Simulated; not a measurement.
Input and command of a calculation (plane waves; scalar-relativistic PAW potentials unless the input names others):

```yaml
crystal:
  lattice:
    - [-2.200941698, 2.200941698, 1.9165455696]
    - [2.200941698, -2.200941698, 1.9165455696]
    - [2.200941698, 2.200941698, -1.9165455696]
  atoms:
    - { symbol: Mg, position: [0.0, 0.0, 0.0] }
basis:
  ecutwfc: 420
kpoints:
  mp_grid: { grid: [14, 14, 14] }
hamiltonian:
  xc: pbesol
scf:
  occupations: { method: fermi_dirac, width: 2.0 }
  max_iter: 80
output:
  forces: true
  eigenvalues: true
  stress: true
```

```bash
dft run input.yaml --threads 1 --pin off --max-ram 1331MiB --backend cpu --events-out ev --progress --plain --runs-dir out
```

Abridged log:
```
band count auto-derived: 22 (N_el = 10.0; filled up to band 5; 9 by the electrons, moments and atoms)
Pseudopotentials: kind: paw
Pseudopotential: Mg, paw, valence charge 10, recommended cutoff 420 eV (normal)
Functional definition: PBEsol
Crystal: 1 atom, lattice volume = 37.136 Å³
Basis set: ecut = 420 eV, 703 PW (Γ), exchange–correlation on 50×50×50 points (8 copies of the dense FFT grid, shifted against one another)
Bands: 22, of which v1, the nominal top of the filled ones, is band 5 counted from 1 (4 counted from 0)
Symmetry: 16 space group operations
Space group: I4/mmm (ITA 139), of the structure as read, at distance tolerance 3.3e-5 Å
k-points: 244 of 2744
Initial density: superposition of atomic densities (neutral atoms: chi_scale 0, normalization atom), corrected by the library's trained network
Initial wavefunctions: pseudopotential atomic-orbital guess
Functional: x = pbesol(κ = 0.804, μ = 0.12345679), c = pbesol(β = 0.046)
SCF iter   1: F=—  HF=-1915.170637 eV  |F-HF|=—  |Δ(HF+E_count)|=         —  Δρ=1.04e-3  dr2=3.56e-4  ethr=1.77e-3  ⟨swp⟩=5.3  Hψ=24777  notcnv=0
SCF iter   2: F=—  HF=-1915.170558 eV  |F-HF|=—  |Δ(HF+E_count)|=   7.86e-5  Δρ=4.83e-4  dr2=1.30e-4  ethr=3.56e-6  ⟨swp⟩=2.5  Hψ=8831  notcnv=0
SCF iter   3: F=—  HF=-1915.170545 eV  |F-HF|=—  |Δ(HF+E_count)|=   1.35e-5  Δρ=2.12e-4  dr2=3.27e-5  ethr=1.30e-6  ⟨swp⟩=1.1  Hψ=5422  notcnv=0
SCF iter   4: F=—  HF=-1915.170543 eV  |F-HF|=—  |Δ(HF+E_count)|=   1.59e-6  Δρ=4.71e-5  dr2=4.36e-7  ethr=3.27e-7  ⟨swp⟩=1.0  Hψ=5368  notcnv=0
SCF iter   5: F=-1915.170543 eV  HF=-1915.170543 eV  |F-HF|=2.00e-9  |Δ(HF+E_count)|=   1.05e-7  Δρ=1.03e-5  dr2=5.37e-8  ethr=4.36e-9  ⟨swp⟩=2.1  Hψ=6691  notcnv=0
SCF iter   6: F=-1915.170543 eV  HF=-1915.170543 eV  |F-HF|=3.01e-10  |Δ(HF+E_count)|=   1.09e-9  Δρ=2.72e-6  dr2=3.40e-9  ethr=5.37e-10  ⟨swp⟩=4.9  Hψ=19646  notcnv=0
SCF 1 converged in 6 iterations: F = -1915.170543 eV  dr2 = 3.40e-9
SCF converged after 6 iterations
Free energy (F): -1915.170543 eV
Harris-Foulkes:  -1915.170543 eV  (|F-HF|=3.01e-10)
Internal energy: -1908.562488 eV  (E = F + TS)
E sigma→0 (E₀):  -1911.866515 eV
Entropy (-TS):   -6.608055 eV (-6608.055 meV/atom)
Fermi energy:    1.571265 eV
--- Forces (eV/Å), atoms counted from 1 ---
  atom   1  Mg     0.00000000     0.00000000     0.00000000
--- Stress (GPa, compression-positive) ---
        1.842445       0.000000       0.000000
        0.000000       1.842445       0.000000
        0.000000       0.000000       1.924615
  P = ⅓ Tr σ = 1.8698 GPa (18.698 kbar)
```

What is wrong with this input?

The fault is a smearing of electronvolts (scf.occupations: {"method": "gaussian", "width": 0.1} → {"method": "fermi_dirac", "width": 2.0}, the first being the value of the sound run). Setting it back cures it. The run converged all the same, with an energy at zero smearing 288 meV/atom below the reference's, pressure 1.87 GPa, largest force 0.000 eV/Å, no gap on the mesh, so convergence alone doesn't show that an input is right. A reference run from the same start on usual settings converged with pressure -6.19 GPa, largest force 0.000 eV/Å, no gap on the mesh.

Of two timed runs behind this, the shorter took 7.2 s of wall time and the longer 12 s, on one thread (processor not recorded). For example: PBEsol single point, 7.2 s. The program was a development build.
